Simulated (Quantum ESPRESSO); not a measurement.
The system is AgI (Iodargyrite).

```
I Ag
1.0
     4.59000    0.00000    0.00000
    -2.29500    3.97506    0.00000
     0.00000    0.00000    7.52000
I Ag
2 2
Direct
  0.33333 0.66667 0.50000
  0.66667 0.33333 0.00000
  0.33333 0.66667 0.13000
  0.66667 0.33333 0.63000
```

Base run:

| Property | Result |
| --- | --- |
| Program | Quantum ESPRESSO 7.5 |
| Functional | PBEsol |
| Potentials or basis | SSSP 1.3 efficiency PBE |
| Cutoff | 816 eV |
| Density cutoff | 5987 eV |
| k mesh | 7 × 7 × 4 |
| Occupations | fermi-dirac, width 0.05 eV |
| Spin | no spin polarisation |
| Hubbard terms | Ag d U = 2 eV |

Its results: band gap on the k mesh 1.43 eV, direct; pressure -0.3 GPa; largest force 0.087 eV/Å.

Task: The run is repeated on the same cell with these changes: hubbard terms from Ag d U = 2 eV to Ag d U = 6 eV. What comes out?

Result: Band gap on the k mesh 1.68 eV, direct; pressure 0.3 GPa; largest force 0.092 eV/Å.

Caveats: the potentials were made for another functional, which shifts forces and pressure; spin-orbit coupling is left out, which moves the levels of the heavy elements.

Two timed runs behind this (PBEsol+U single point; inputs of 4 atoms) took 3.1 min of wall time each, on 2 MPI ranks of Intel Xeon at 2.5 GHz (Skylake/Cascade Lake). Launch command: `OMP_NUM_THREADS=1 mpirun -n 2 pw.x -nk 2 -in pw.in > pw.out`. The hosts were shared with other jobs.
